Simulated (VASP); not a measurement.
Set up this calculation in VASP 6.6.1, as the native input.

```
Task                   : single point
Functional             : PBE
Potentials or basis    : VASP PAW PBE potentials, release 64 (Zr_sv, Ir)
Cutoff                 : 520 eV
k mesh                 : 6 × 6 × 6
Occupations            : methfessel-paxton, width 0.1 eV
Spin                   : no spin polarisation
Dipole correction      : no
Further INCAR settings : ALGO = Normal; EDIFF = 1e-06; NBANDS = 28
```

The structure of ZrIr3 lies in POSCAR:

```
ZrIr3
1.0
    3.9400000000      0.0000000000      0.0000000000
    0.0000000000      3.9400000000      0.0000000000
    0.0000000000      0.0000000000      3.9400000000
Zr Ir
1 3
Direct
    0.0000000000      0.0000000000      0.0000000000
    0.0000000000      0.5000000000      0.5000000000
    0.5000000000      0.0000000000      0.5000000000
    0.5000000000      0.5000000000      0.0000000000
```

These files were run (other wordings do the same):

INCAR

```
  PREC = Accurate
  ENCUT = 520
  EDIFF = 1E-6
  ISMEAR = 1
  SIGMA = 0.1
  LREAL = F
  LASPH = T
  NELM = 80
  ALGO = Normal
  ISIF = 2
  LWAVE = F
  LCHARG = F
  GGA = PE
  NBANDS = 28
```

KPOINTS

```
regular mesh
0
Gamma
  6 6 6
```

Potentials or basis: VASP PAW PBE potentials, release 64 (Zr_sv, Ir).

Command:

```bash
$ cat potpaw_PBE.64/Zr_sv/POTCAR potpaw_PBE.64/Ir/POTCAR > POTCAR
$ mpirun -np 1 vasp_std > vasp.out
```

Results of the run:

```
Pressure               : 8.2 GPa
Band gap on the k mesh : none (metal or under the smearing width)
```

Wall time 14 s on 1 thread of Intel(R) Xeon(R) 6975P-C (Granite Rapids), with other jobs on the host, peak memory 0.18 GiB.
